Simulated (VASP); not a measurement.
# SrCoO3 (Pm-3m) in VASP: single point with PBE+TS-HI

Aim: the single point of SrCoO3 with PBE+TS-HI.

Program: VASP 6.6.1. These are calculated values, not measurements. Logs are shortened: lines on timing, memory, paths and dates and some standing lists are left out, and cuts for length are marked.

## 1. The undisturbed crystal

It takes space group Pm-3m (No. 221, cubic). The conventional cell has a = 3.829 Å, b = 3.829 Å, c = 3.829 Å, α = 90.00°, β = 90.00°, γ = 90.00°. Sr (site symmetry m-3m) is surrounded by 12 O at 2.71 Å. Co (site symmetry m-3m) has 6 O at 1.91 Å as nearest neighbours. O (site symmetry 4/mmm) has 2 Co at 1.91 Å as nearest neighbours.

## 2. Single point, PBE+TS-HI, non-collinear spin, ferromagnetic start (volume scaled by 0.96)

File INCAR:

```
PREC = Accurate ; ENCUT = 520
EDIFF = 1E-6 ; ISMEAR = -5
SIGMA = 0.05 ; LREAL = False
LASPH = True ; NELM = 120
ALGO = Normal ; ISIF = 2
LWAVE = False ; LCHARG = False
LNONCOLLINEAR = True ; MAGMOM = 0 0 0 2 0 0 0 0 0 0 0 0 0 0 0
LORBIT = 11 ; LMAXMIX = 4
GGA = PE ; IVDW = 21
```

File KPOINTS:

```
Automatic mesh
0
Gamma
  5 5 5
```

File POSCAR:

```
SrCoO3
1.0
    3.7771517646      0.0000000000      0.0000000000
    0.0000000000      3.7771517646      0.0000000000
    0.0000000000      0.0000000000      3.7771517646
Sr Co O
1 1 3
Cartesian
    0.0000000000      0.0000000000      0.0000000000
    1.8885758823      1.8885758823      1.8885758823
    1.8885758823      0.0000000000      1.8885758823
    0.0000000000      1.8885758823      1.8885758823
    1.8885758823      1.8885758823      0.0000000000
```

Potentials or basis: VASP PAW PBE potentials, release 64 (Sr_sv, Co, O).

Started as:

```sh
$ cat potpaw_PBE.64/Sr_sv/POTCAR potpaw_PBE.64/Co/POTCAR potpaw_PBE.64/O/POTCAR > POTCAR
$ mpirun -np 1 vasp_ncl > vasp.out
```

OUTCAR:

```text
PREC = Accurate
   ENCUT = 520
   EDIFF = 1E-6
   ISMEAR = -5
   LREAL = False
   LASPH = True
   NELM = 120
   ISIF = 2
   LNONCOLLINEAR = True
   LORBIT = 11
   GGA = PE
   IVDW = 21
  IVDW =  21

 ion  position               nearest neighbor table
   1  0.000  0.000  0.000-   3 2.67   4 2.67   5 2.67   3 2.67   4 2.67   4 2.67   5 2.67   4 2.67
                             3 2.67   5 2.67   3 2.67   5 2.67   2 3.27   2 3.27   2 3.27   2 3.27
   2  0.500  0.500  0.500-   3 1.89   4 1.89   5 1.89   5 1.89   3 1.89   4 1.89   1 3.27   1 3.27
                             1 3.27   1 3.27   1 3.27   1 3.27   1 3.27   1 3.27
   3  0.500  0.000  0.500-   2 1.89   2 1.89   1 2.67   1 2.67   1 2.67   1 2.67
   4  0.000  0.500  0.500-   2 1.89   2 1.89   1 2.67   1 2.67   1 2.67   1 2.67
   5  0.500  0.500  0.000-   2 1.89   2 1.89   1 2.67   1 2.67   1 2.67   1 2.67

  LATTYP: Found a simple cubic cell.
 ALAT       =     3.7771517646

  Lattice vectors:

 A1 = (   3.7771517646,   0.0000000000,   0.0000000000)
 A2 = (   0.0000000000,   3.7771517646,   0.0000000000)
 A3 = (   0.0000000000,   0.0000000000,   3.7771517646)

Analysis of symmetry for initial positions (statically):
=====================================================================
 Subroutine PRICEL returns:
 Original cell was already a primitive cell.

 Routine SETGRP: Setting up the symmetry group for a
 simple cubic supercell.

 Subroutine GETGRP returns: Found 48 space group operations
 (whereof 48 operations were pure point group operations)
 out of a pool of 48 trial point group operations.

The static configuration has the point symmetry O_h .

Analysis of symmetry for dynamics (positions and initial velocities):
=====================================================================
 Subroutine PRICEL returns:
 Original cell was already a primitive cell.

 Routine SETGRP: Setting up the symmetry group for a
 simple cubic supercell.

 Subroutine GETGRP returns: Found 48 space group operations
 (whereof 48 operations were pure point group operations)
 out of a pool of 48 trial point group operations.

The dynamic configuration has the point symmetry O_h .

Analysis of structural, dynamic, and magnetic symmetry:
=====================================================================
 Subroutine PRICEL returns:
 Original cell was already a primitive cell.

 Routine SETGRP: Setting up the symmetry group for a
 simple cubic supercell.

 Subroutine GETGRP returns: Found  8 space group operations
[... 163 lines left out ...]
 fundamental gap:     -0.1220979323
 Fermi energy:         4.6773576711

 k-point     1 :       0.0000    0.0000    0.0000
  band No.  band energies     occupation
      1     -27.9835      1.00000
      2     -27.9687      1.00000
      3     -14.1722      1.00000
      4     -13.9617      1.00000
      5     -12.5233      1.00000
      6     -12.5218      1.00000
[... 1018 lines left out ...]
     45      12.3063      0.00000
     46      12.3071      0.00000

------------------------ aborting loop because EDIFF is reached ----------------------------------------

  Hirshfeld charges:
            ion         q(e)
   ------------------------------
      1     Sr          0.241
      2     Co          0.542
      3     O          -0.261
      4     O          -0.261
      5     O          -0.261

  Tkatchenko/Scheffler method for vdW energy calculation

  Number of pair interactions contributing to vdW energy:  145736

  Edisp (eV):   -1.01099

  FORCE on cell =-STRESS in cart. coord.  units (eV):
  Direction    XX          YY          ZZ          XY          YZ          ZX
  --------------------------------------------------------------------------------------
  -------------------------------------------------------------------------------------
  Total       0.41347     0.41628     0.41628    -0.00000     0.00000     0.00000
  in kB      12.29324    12.37661    12.37661    -0.00000     0.00004     0.00000
  external pressure =       12.35 kB  Pullay stress =        0.00 kB

 VOLUME and BASIS-vectors are now :
 -----------------------------------------------------------------------------
  energy-cutoff  :      520.00
  volume of cell :       53.89
      direct lattice vectors                 reciprocal lattice vectors
     3.777151765  0.000000000  0.000000000     0.264749754  0.000000000  0.000000000
     0.000000000  3.777151765  0.000000000     0.000000000  0.264749754  0.000000000
     0.000000000  0.000000000  3.777151765     0.000000000  0.000000000  0.264749754

 POSITION                                       TOTAL-FORCE (eV/Angst)
 -----------------------------------------------------------------------------------
      0.00000      0.00000      0.00000         0.000000      0.000000      0.000000
      1.88858      1.88858      1.88858         0.000000      0.000000      0.000000
      1.88858      0.00000      1.88858         0.000000      0.000000      0.000000
      0.00000      1.88858      1.88858         0.000000      0.000000      0.000000
      1.88858      1.88858      0.00000         0.000000      0.000000      0.000000
 -----------------------------------------------------------------------------------
    total drift:                                0.000000      0.000000      0.000000

  FREE ENERGIE OF THE ION-ELECTRON SYSTEM (eV)
  ---------------------------------------------------
  free  energy   TOTEN  =       -33.0177788439 eV

  energy  without entropy=      -33.0177788439  energy(sigma->0) =      -33.01777884

 total charge

# of ion       s       p       d       tot
------------------------------------------
    1        2.003   5.809   0.234   8.045
    2        0.432   0.688   7.140   8.259
    3        1.570   3.423   0.000   4.994
    4        1.570   3.423   0.000   4.993
    5        1.570   3.423   0.000   4.994
--------------------------------------------------
tot          7.145  16.766   7.374  31.285

 magnetization (x)

# of ion       s       p       d       tot
------------------------------------------
    1        0.001   0.006   0.004   0.011
    2        0.013  -0.001   1.505   1.516
    3        0.007   0.117   0.000   0.124
    4        0.007   0.118   0.000   0.125
    5        0.007   0.117   0.000   0.124
--------------------------------------------------
tot          0.035   0.357   1.509   1.901

 magnetization (y)

# of ion       s       p       d       tot
------------------------------------------
    1        0.000   0.000   0.000   0.000
    2        0.000  -0.000  -0.000  -0.000
    3        0.000   0.000   0.000   0.000
    4       -0.000   0.000   0.000   0.000
    5       -0.000  -0.000   0.000  -0.000
--------------------------------------------------
tot         -0.000  -0.000  -0.000  -0.000

 magnetization (z)

# of ion       s       p       d       tot
------------------------------------------
    1        0.000  -0.000   0.000  -0.000
    2        0.000   0.000  -0.000  -0.000
    3        0.000   0.000   0.000   0.000
    4        0.000  -0.000   0.000  -0.000
    5       -0.000   0.000   0.000   0.000
--------------------------------------------------
tot         -0.000   0.000  -0.000  -0.000
```

Wall time 5 min (1 thread of Intel Xeon Platinum 8559C (Emerald Rapids), shared host); peak memory 0.33 GiB.

What came out:

| Item | Value |
| --- | --- |
| Free energy | -33.0178 eV |
| Pressure | 1.2 GPa |
| Band gap on the k mesh | none (metal or under the smearing width) |
| Net moment | 2.02 μB per cell |
| Valence electrons inside the program's atomic spheres | Sr 8.04; Co 8.26; O 4.99 |
| Hirshfeld charges | Sr +0.24; Co +0.54; O -0.26 e |
| Dispersion energy per atom | -0.202 eV |

Levels at points of the mesh, in eV from the Fermi level:
```
           k point  band 34  band 35  band 36  band 37  band 38  band 39  band 40  band 41
(0.00, 0.00, 0.00)    -1.52    -1.04    -1.04    -1.04    -0.82    -0.81    -0.81    -0.45
```

Moments on the atoms (μB; x, y, z):
```
Sr  0.01 0.00 0.00
Co  1.52 0.00 0.00
O   0.12 0.00 0.00
O   0.12 0.00 0.00
O   0.12 0.00 0.00
```

Caveat: a cell with one magnetic atom can't hold antiferromagnetic order, which such compounds often take; semilocal functionals often make such compounds metallic where correlation or magnetic order opens a gap, which also shifts bond lengths; pairwise dispersion overbinds metals, which lowers pressure and volume; tetrahedron occupations give inexact forces and stress in metals.

## 3. The reference run

An earlier run on the cell as given: functional PBE; potentials or basis VASP PAW PBE potentials, release 64 (Sr_sv, Co, O); cutoff 520 eV; k mesh 7 × 7 × 7; occupations fermi-dirac, width 0.05 eV; collinear spin, ferromagnetic start; starting moments [0.0, 2.0, 0.0, 0.0, 0.0] μB.

- Pressure: 1.4 GPa
- Band gap on the k mesh: none (metal or under the smearing width)
- Net moment: 2.78 μB per cell
- Site moments: Sr +0.01; Co +2.00; O +0.20 μB
- Valence electrons inside the program's atomic spheres: Sr 8.01; Co 8.13; O 4.98
